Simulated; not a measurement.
Point defect: N interstitial in HfO$_{2}$

Computed with an electronic-structure code, DFT PBE, scalar-relativistic, plane waves, PAW. Settings: 420 eV cutoff, 2×2×2 k-mesh, shifted by half a step, Gaussian smearing of 0.01 eV, collinear spin in charge 0, -2 alone.

Host crystal, relaxed:

```
Hf O
1.0
     5.29380    0.00000    0.00000
     0.00000    5.06923    0.00000
     0.00000    0.00000    5.10096
Hf O
4 8
Cartesian
  0.1727 1.3499 1.2242
  2.4742 1.3499 3.7746
  2.8196 3.7194 1.2242
  5.1211 3.7194 3.7746
  1.9343 0.3427 1.9544
  0.7126 0.3427 4.5049
  3.8602 2.3461 2.4988
  4.0806 2.3461 5.0492
  1.4336 2.7231 5.0492
  1.2133 2.7231 2.4988
  4.5812 4.7266 1.9544
  3.3595 4.7266 4.5049
```

Supercell of 48 atoms, rows in host cell vectors: 1 -1 -1; -1 -1 1; -1 1 -1. Atoms relax at the host's cell, keeping the symmetry that the supercell leaves at the site. The cell is small, so energies carry finite-size errors of tenths of an eV. The host's Kohn–Sham gap is 4.36 eV. Atoms are taken from and returned to the elements' standard states. Charged cells are corrected for image charges with the computed static dielectric tensor (mean 24.2) and aligned with the host's potential at far atoms (alignment terms reach 0.43 eV). No band-filling term is added, and the Fermi level counts from the host's valence band top.

Spin-orbit coupling is left out, which matters for the bands and energies of heavy elements.

Defect: N interstitial set at (0.167, 0.833, 0.167) of the host cell. In charges 0, -1, -2 some atom moved by up to 1.4 Å, so the relaxed defect can differ in kind from the start. Before relaxation its nearest neighbours are 1 O at 1.84 Å, 1 O at 1.88 Å, 1 O at 1.93 Å, 1 O at 2.00 Å, 1 Hf at 2.04 Å.

| charge | E_f at the valence band top (eV) | over the neutral state (eV) | moment (μB) | largest move (Å) | atoms near the site |
| --- | --- | --- | --- | --- | --- |
| 0 | 5.20 | 0.00 | 1.00 | 1.11 | 1 O at 1.38 Å |
| -1 | 6.75 | 1.54 | 0.00 | 1.16 | 1 O at 1.48 Å |
| -2 | 9.64 | 4.43 | 1.00 | 1.35 | 1 Hf at 2.03 Å, 1 Hf at 2.10 Å, 1 O at 2.14 Å, 1 Hf at 2.24 Å, 1 O at 2.48 Å, 2 O at 2.56 Å |

Among the charges computed the stable one is 0 at the valence band top, changing to -1 at 1.54 eV, changing to -2 at 2.89 eV. Other sites of the defect weren't tried.

Cost: 7 of the runs behind this (inputs of 2 to 49 atoms) took 4 s to 8.8 min of wall time each (median 50 s), on 1 to 4 threads of AMD EPYC 9B45 (Zen 5) or Arm Neoverse V2 (where recorded). Among them: PBE single point (48 atoms), 50 s on 4 threads; PBE relaxation (3 runs, 49 atoms), 2.9 to 8.8 min each on 4 threads. Launch command of the longest: `dft run input.yaml --threads 4 --pin off --max-ram 10240MiB --backend cpu --events-out ev --progress --plain --runs-dir out`. The times give a sense of scale, and aren't a controlled comparison. Some machines were shared with other jobs. The program was a development build.
